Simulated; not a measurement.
# ZnNi (P4/mmm): a series of runs, part 2 of 2

Earlier steps stand in the parts before.

### 4 Density of states, BPBE, collinear spin, ferromagnetic start

input.yaml

```yaml
crystal:
  lattice:
    - [2.75418091, 0.0, 0.0]
    - [0.0, 2.75418091, 0.0]
    - [0.0, 0.0, 3.214]
  atoms:
    - { symbol: Zn, position: [0.5, 0.5, 0.5] }
    - { symbol: Ni, position: [0.0, 0.0, 0.0], spin: 1.0 }
hamiltonian:
  xc: { exchange: b88, correlation: pbe }
  pseudopotentials: { kind: nc, accuracy: standard }
magnetization:
  spin_polarized: true
kpoints:
  mp_grid: { grid: [10, 10, 8] }
scf:
  occupations: { method: fermi_dirac, width: 0.05 }
  n_extra_bands: 6
output:
  forces: true
  stress: true
  eigenvalues: true
  dos: { projected: false, de: 0.05, nscf_kmesh: { grid: [15, 15, 12] } }
```

Potentials or basis: PseudoDojo standard (PBE files).

Started as:

```sh
$ dft run input.yaml --threads 2 --pin off --max-ram 5120MiB --backend cpu --events-out ev --progress --plain --runs-dir out
```

It took 37 s on 2 threads of Arm Neoverse V2, shared host; peak memory 0.89 GiB.

The run converged. Its results:

- Free energy: -10258.1280 eV
- Pressure: -1.4 GPa
- Band gap on the k mesh: none (metal or under the smearing width)
- Net moment: 0.00 μB per cell
- Absolute moment: 0.00 μB per cell
- Density of states at the Fermi level: 0.60 states/eV per cell

Stress tensor (GPa, compression positive):
```
-1.90  0.00  0.00
 0.00 -1.90  0.00
 0.00  0.00 -0.37
```

Levels at points of the mesh, in eV from the Fermi level:
Spin up:
```
              k point  band 16  band 17  band 18  band 19  band 20  band 21  band 22  band 23
   (0.00, 0.00, 0.00)    -2.12    -0.94    -0.94    -0.74     3.78     9.07     9.07     9.67
  (0.00, 0.00, -0.50)    -2.43    -1.41    -1.41    -0.86    -0.79    13.60    13.60    14.80
  (0.00, -0.50, 0.00)    -2.20    -2.15    -1.45    -1.01     0.23    10.62    10.96    11.95
 (0.00, -0.50, -0.50)    -1.84    -1.41    -1.14    -1.00    -0.73     2.92     3.35    16.43
 (-0.50, -0.50, 0.00)    -1.33    -1.33    -0.58    -0.58    -0.39     4.26     4.84    12.58
(-0.50, -0.50, -0.50)    -3.06    -0.77    -0.38     4.80     5.27     5.27     5.41     5.41
```
Spin down:
| k point | band 17 | band 18 | band 19 | band 20 | band 21 | band 22 |
| --- | --- | --- | --- | --- | --- | --- |
| (0.00, 0.00, 0.00) | -0.94 | -0.94 | -0.74 | 3.78 | 9.07 | 9.07 |
| (0.00, 0.00, -0.50) | -1.41 | -1.41 | -0.86 | -0.79 | 13.60 | 13.60 |
| (0.00, -0.50, 0.00) | -2.15 | -1.45 | -1.01 | 0.23 | 10.62 | 10.96 |
| (0.00, -0.50, -0.50) | -1.41 | -1.14 | -1.00 | -0.73 | 2.92 | 3.35 |
| (-0.50, -0.50, 0.00) | -1.33 | -0.58 | -0.58 | -0.39 | 4.26 | 4.84 |
| (-0.50, -0.50, -0.50) | -0.77 | -0.38 | 4.80 | 5.27 | 5.27 | 5.41 |

States per cell in windows of 0.5 eV (zero at the Fermi level; states under -8 eV left out):
```tsv
from (eV)	up	down
-8.0	0.28	0.28
-7.5	2.21	2.21
-7.0	2.39	2.39
-6.5	0.28	0.28
-6.0	0.12	0.12
-5.5	0.12	0.12
-5.0	0.13	0.13
-4.5	0.15	0.15
-4.0	0.18	0.18
-3.5	0.18	0.18
-3.0	0.44	0.44
-2.5	0.78	0.78
-2.0	1.07	1.07
-1.5	1.22	1.22
-1.0	1.04	1.04
-0.5	0.21	0.21
0.0	0.20	0.20
0.5	0.20	0.20
1.0	0.15	0.15
1.5	0.13	0.13
2.0	0.10	0.10
2.5	0.09	0.09
3.0	0.10	0.10
3.5	0.13	0.13
4.0	0.15	0.15
4.5	0.18	0.18
5.0	0.18	0.18
5.5	0.18	0.18
6.0	0.17	0.17
6.5	0.16	0.16
7.0	0.16	0.16
7.5	0.16	0.16
```

Caveat: the potentials were made for another functional, which shifts forces and pressure; the starting moments weren't kept.

### 5 Ladder of functionals, LDA+U, collinear spin, ferromagnetic start

run.py

```python
import json

import ase.io
import numpy as np

import dft as az

atoms = ase.io.read("ZnNi.cif")
atoms.info.pop("occupancy", None)
atoms.set_initial_magnetic_moments([0.0, 1.0])

calculation = (
    az.Crystal.from_ase(atoms)
    .calculation()
    .kpoints(10, 10, 8)
    .functional("lda")
    .pseudopotentials(kind="paw", level="accurate")
    .hubbard(projectors="all-electron-atomic", double_counting="fll")
    .hubbard("Ni", "d", u_eff=3.5)
    .spin("collinear")
    .occupations(method="cold", width=0.05)
    .density()
    .potential()
    .output_files(volumetric_format="npy")
    .electron_localization_function()
    .xc_energy_on_converged_density(("pbe", "pbesol", "rpbe", "revpbe", "blyp", "r2scan"))
    .forces()
    .stress()
    .band_table(publish=True)
)
outcome = calculation.run(threads=2, events_out="events.jsonl")

report = outcome.report
for line in open("events.jsonl"):
    event = json.loads(line)
    if event["event"] == "scf_iter":
        d = event["data"]
        print(f"SCF {d['iter']:3d}  HF = {d['harris_foulkes_ev']:.6f} eV  dr2 = {d['dr2_ev']:.2e} eV")
    elif event["event"] in ("relax_step", "md_step"):
        d = event["data"]
        print(f"{event['event']} {d['step']:3d}  E = {d['lagrangian_ev']:.6f} eV")
np.set_printoptions(precision=5, suppress=True, linewidth=110)
print("converged:", report["converged"], "after", report["n_iterations"], "iterations")
print(f"free energy {report['free_energy_ev']:.6f} eV, Fermi level {report['fermi_energy_ev']:.4f} eV")
for key in ("band_edges_ev", "magnetization_mub", "site_moments_mub", "site_moments_nc_mub", "forces_ev_ang",
                "stress_gpa", "kpoints_frac", "eigenvalues_ev"):
    if report.get(key) is not None:
        print(key, np.array(report[key]), sep="\n")
```

ZnNi.cif

```cif
data_ZnNi
_cell_length_a 2.75418091
_cell_length_b 2.75418091
_cell_length_c 3.21400000
_cell_angle_alpha 90.00000000
_cell_angle_beta 90.00000000
_cell_angle_gamma 90.00000000
_space_group_name_H-M_alt 'P4/mmm'
_space_group_name_Hall '-P 4 2'
_space_group_IT_number 123
loop_
_space_group_symop_operation_xyz
'x,y,z'
'-x,-y,-z'
'-y,x,z'
'y,-x,-z'
'-x,-y,z'
'x,y,-z'
'y,-x,z'
'-y,x,-z'
'x,-y,-z'
'-x,y,z'
'-y,-x,-z'
'y,x,z'
'-x,y,-z'
'x,-y,z'
'y,x,-z'
'-y,-x,z'
loop_
_atom_site_label
_atom_site_type_symbol
_atom_site_symmetry_multiplicity
_atom_site_Wyckoff_symbol
_atom_site_fract_x
_atom_site_fract_y
_atom_site_fract_z
_atom_site_occupancy
Zn1 Zn 1 d 0.5000000000 0.5000000000 0.5000000000 1
Ni1 Ni 1 a 0.0000000000 0.0000000000 0.0000000000 1
```

Potentials or basis: built-in PAW accurate.

Started as:

```sh
$ python run.py
```

Standard output:

```text
DeckWarning: basis.ecutwfc = 1080 eV, auto-derived from the records' recommended cutoffs: set by Ni (high level, which level: accurate takes where it reads no accurate dataset)
PlacementWarning: RAYON_NUM_THREADS=2 ignored (pool sized by the plan → 2); use plan(threads=…)
RunWarning: the starting moments were not kept: the SCF closed with an absolute magnetisation of 1.2e-6 μB, where they sum to 1 μB in size (1 site). That is at most 0.1 of that sum. Measured as dr2_m measures the in/out step, that magnetisation stands 1.4e-12 eV from none, at or under the dr2_threshold of 1.0e-7 eV: it is no larger than a step whose dr2_m would equal this threshold. The system may hold no moment; this SCF shows  [...]
SCF   1  HF = -13184.497699 eV  dr2 = 1.19e+01 eV
SCF   2  HF = -13184.803938 eV  dr2 = 1.33e+01 eV
SCF   3  HF = -13182.869400 eV  dr2 = 4.87e-01 eV
SCF   4  HF = -13182.873216 eV  dr2 = 7.47e-02 eV
SCF   5  HF = -13182.901797 eV  dr2 = 2.20e-02 eV
SCF   6  HF = -13182.924035 eV  dr2 = 1.27e-03 eV
SCF   7  HF = -13182.939888 eV  dr2 = 1.83e-03 eV
SCF   8  HF = -13182.949331 eV  dr2 = 4.18e-03 eV
SCF   9  HF = -13182.979835 eV  dr2 = 1.26e-01 eV
SCF  10  HF = -13182.957905 eV  dr2 = 2.31e-04 eV
SCF  11  HF = -13182.966633 eV  dr2 = 1.07e-03 eV
SCF  12  HF = -13182.966308 eV  dr2 = 5.56e-05 eV
SCF  13  HF = -13182.966420 eV  dr2 = 5.90e-06 eV
SCF  14  HF = -13182.966296 eV  dr2 = 1.91e-07 eV
SCF  15  HF = -13182.966297 eV  dr2 = 1.50e-06 eV
SCF  16  HF = -13182.966299 eV  dr2 = 1.53e-05 eV
SCF  17  HF = -13182.966297 eV  dr2 = 1.74e-08 eV
SCF  18  HF = -13182.966297 eV  dr2 = 5.22e-08 eV
SCF  19  HF = -13182.966297 eV  dr2 = 1.79e-09 eV
SCF  20  HF = -13182.966297 eV  dr2 = 2.32e-11 eV
SCF  21  HF = -13182.966297 eV  dr2 = 7.29e-13 eV
converged: True after 21 iterations
free energy -13182.966297 eV, Fermi level 16.2411 eV
magnetization_mub
2.791504130073008e-07
site_moments_mub
[-0.  0.]
forces_ev_ang
[[ 0. -0.  0.]
 [ 0.  0.  0.]]
stress_gpa
[[-16.70438   0.        0.     ]
 [  0.      -16.70438   0.     ]
 [  0.        0.      -15.45053]]
kpoints_frac
[[ 0.     0.     0.   ]
 [ 0.     0.     0.125]
 [ 0.     0.     0.25 ]
 [ 0.     0.     0.375]
 [ 0.     0.    -0.5  ]
 [ 0.     0.1    0.   ]
 [ 0.     0.1    0.125]
 [ 0.     0.1    0.25 ]
 [ 0.     0.1    0.375]
 [ 0.     0.1   -0.5  ]
 [ 0.     0.2    0.   ]
 [ 0.     0.2    0.125]
 [ 0.     0.2    0.25 ]
 [ 0.     0.2    0.375]
 [ 0.     0.2   -0.5  ]
 [ 0.     0.3    0.   ]
 [ 0.     0.3    0.125]
 [ 0.     0.3    0.25 ]
 [ 0.     0.3    0.375]
 [ 0.     0.3   -0.5  ]
 [ 0.     0.4    0.   ]
 [ 0.     0.4    0.125]
 [ 0.     0.4    0.25 ]
 [ 0.     0.4    0.375]
 [ 0.     0.4   -0.5  ]
 [ 0.    -0.5    0.   ]
 [ 0.    -0.5    0.125]
 [ 0.    -0.5    0.25 ]
 [ 0.    -0.5    0.375]
 [ 0.    -0.5   -0.5  ]
 [ 0.1    0.1    0.   ]
 [ 0.1    0.1    0.125]
 [ 0.1    0.1    0.25 ]
 [ 0.1    0.1    0.375]
 [ 0.1    0.1   -0.5  ]
 [ 0.1    0.2    0.   ]
 [ 0.1    0.2    0.125]
 [ 0.1    0.2    0.25 ]
 [ 0.1    0.2    0.375]
 [ 0.1    0.2   -0.5  ]
 [ 0.1    0.3    0.   ]
 [ 0.1    0.3    0.125]
 [ 0.1    0.3    0.25 ]
 [ 0.1    0.3    0.375]
 [ 0.1    0.3   -0.5  ]
 [ 0.1    0.4    0.   ]
 [ 0.1    0.4    0.125]
 [ 0.1    0.4    0.25 ]
 [ 0.1    0.4    0.375]
 [ 0.1    0.4   -0.5  ]
 [ 0.1   -0.5    0.   ]
 [ 0.1   -0.5    0.125]
 [ 0.1   -0.5    0.25 ]
 [ 0.1   -0.5    0.375]
 [ 0.1   -0.5   -0.5  ]
 [ 0.2    0.2    0.   ]
 [ 0.2    0.2    0.125]
 [ 0.2    0.2    0.25 ]
 [ 0.2    0.2    0.375]
 [ 0.2    0.2   -0.5  ]
 [ 0.2    0.3    0.   ]
 [ 0.2    0.3    0.125]
 [ 0.2    0.3    0.25 ]
 [ 0.2    0.3    0.375]
 [ 0.2    0.3   -0.5  ]
 [ 0.2    0.4    0.   ]
 [ 0.2    0.4    0.125]
 [ 0.2    0.4    0.25 ]
 [ 0.2    0.4    0.375]
 [ 0.2    0.4   -0.5  ]
 [ 0.2   -0.5    0.   ]
 [ 0.2   -0.5    0.125]
 [ 0.2   -0.5    0.25 ]
 [ 0.2   -0.5    0.375]
 [ 0.2   -0.5   -0.5  ]
 [ 0.3    0.3    0.   ]
 [ 0.3    0.3    0.125]
 [ 0.3    0.3    0.25 ]
 [ 0.3    0.3    0.375]
 [ 0.3    0.3   -0.5  ]
 [ 0.3    0.4    0.   ]
 [ 0.3    0.4    0.125]
 [ 0.3    0.4    0.25 ]
 [ 0.3    0.4    0.375]
 [ 0.3    0.4   -0.5  ]
 [ 0.3   -0.5    0.   ]
 [ 0.3   -0.5    0.125]
 [ 0.3   -0.5    0.25 ]
 [ 0.3   -0.5    0.375]
 [ 0.3   -0.5   -0.5  ]
 [ 0.4    0.4    0.   ]
 [ 0.4    0.4    0.125]
 [ 0.4    0.4    0.25 ]
 [ 0.4    0.4    0.375]
 [ 0.4    0.4   -0.5  ]
 [ 0.4   -0.5    0.   ]
 [ 0.4   -0.5    0.125]
 [ 0.4   -0.5    0.25 ]
 [ 0.4   -0.5    0.375]
 [ 0.4   -0.5   -0.5  ]
 [-0.5   -0.5    0.   ]
 [-0.5   -0.5    0.125]
 [-0.5   -0.5    0.25 ]
 [-0.5   -0.5    0.375]
 [-0.5   -0.5   -0.5  ]]
eigenvalues_ev
[[-108.86245  -84.73945  -63.48289 ...   25.43328   26.22281   30.58751]
 [-108.8624   -84.73956  -63.48299 ...   25.80693   28.08296   30.66109]
 [-108.8623   -84.73998  -63.48324 ...   26.86289   30.87771   31.40845]
 ...
 [-108.86321  -84.7337   -63.49634 ...   21.639     25.61232   26.44673]
 [-108.86134  -84.73336  -63.49727 ...   21.98712   24.03446   24.0419 ]
 [-108.86057  -84.73324  -63.49765 ...   21.87523   21.87523   22.26309]]
```

v_z.tsv:

```text
# z_ang	v_es[eV]	v_tot_up[eV]	v_tot_dn[eV]
# format = dft-planar-average/11
# xc	lda
# density_cutoff_ev	4320
# datasets	Zn=:simpson_from_first_knot:soft:shift=-1863733	Ni=:simpson_from_first_knot:soft:shift=-1351716
# lattice	2.754180910	0.000000000	0.000000000
# lattice	0.000000000	2.754180910	0.000000000
# lattice	0.000000000	0.000000000	3.214000000
# sites	2
# site	30	1.377090455	1.377090455	1.607000000
# site	28	0.000000000	0.000000000	0.000000000
0.000000	-3.386195e0	-1.751076e1	-1.751076e1
0.089278	-2.591047e0	-1.666670e1	-1.666670e1
0.178556	-4.058973e-1	-1.432589e1	-1.432589e1
0.267833	2.654635e0	-1.098814e1	-1.098814e1
0.357111	5.964166e0	-7.283604e0	-7.283606e0
0.446389	8.948183e0	-3.824218e0	-3.824219e0
[... 28 lines left out ...]
3.035444	-4.058973e-1	-1.432589e1	-1.432589e1
3.124722	-2.591047e0	-1.666670e1	-1.666670e1
```

Wall time 36 s (2 threads of Arm Neoverse V2, shared host); peak memory 0.89 GiB.

What came out:

| Item | Value |
| --- | --- |
| Free energy | -13182.9663 eV |
| Pressure | -16.3 GPa |
| Band gap on the k mesh | none (metal or under the smearing width) |
| Net moment | 0.00 μB per cell |
| Absolute moment | 0.00 μB per cell |

Eigenvalues of the final occupation matrices:
| site | spin | trace | eigenvalues |
| --- | --- | --- | --- |
| site 1 | 1 | 4.64 | 0.90 0.93 0.93 0.93 0.95 |
| site 1 | 2 | 4.64 | 0.90 0.93 0.93 0.93 0.95 |

Caveat: the magnetic or orbital state may not be the lowest; the U is typed as a test and isn't derived for this compound; the starting moments weren't kept. The state reached can hang on the start; a lower one may exist.

### 6 The runs side by side

| task | level | potentials or basis | U | k mesh | cutoff (eV) | smearing | driver | double counting | conventional | temperature | hubbard projectors | other keys | mesh quality | gap on the mesh (eV) | pressure (GPa) | moment (μB) |
| --- | --- | --- | --- | --- | --- | --- | --- | --- | --- | --- | --- | --- | --- | --- | --- | --- |
| molecular dynamics | revPBE+U | built-in PAW | Ni d U = 2 eV | 6 × 6 × 5 | 420 | fermi-dirac 0.15 eV | chain | amf | yes | 600 K | ortho-atomic (the default) | basis.ecutrho_ratio = 12 | coarse | - | - | - |
| density of states | BPBE | PseudoDojo standard | - | 10 × 10 × 8 | 1333 | fermi-dirac 0.05 eV | chain | - | - | - | - | - | not flagged | none | -1.4 | 0.00 |
| density of states | BPBE | PseudoDojo standard (PBE files) | - | 10 × 10 × 8 | 1333 | fermi-dirac 0.05 eV | - | - | - | - | - | - | not flagged | none | -1.4 | 0.00 |
| ladder of functionals | LDA+U | built-in PAW accurate | Ni d U = 3.5 eV | 10 × 10 × 8 | 1080 | cold 0.05 eV | chain | fll | yes | - | all-electron-atomic | - | not flagged | none | -16.3 | 0.00 |

Alike in all rows: spin collinear, ferromagnetic start; cell as given.

Caveats: some runs use coarse meshes; the starting moments weren't kept; the potentials were made for another functional, which shifts forces and pressure (some runs); the magnetic or orbital state may not be the lowest (some runs); the U is typed as a test and isn't derived for this compound (some runs).

Absolute energies hang on the potentials; compare differences alone.
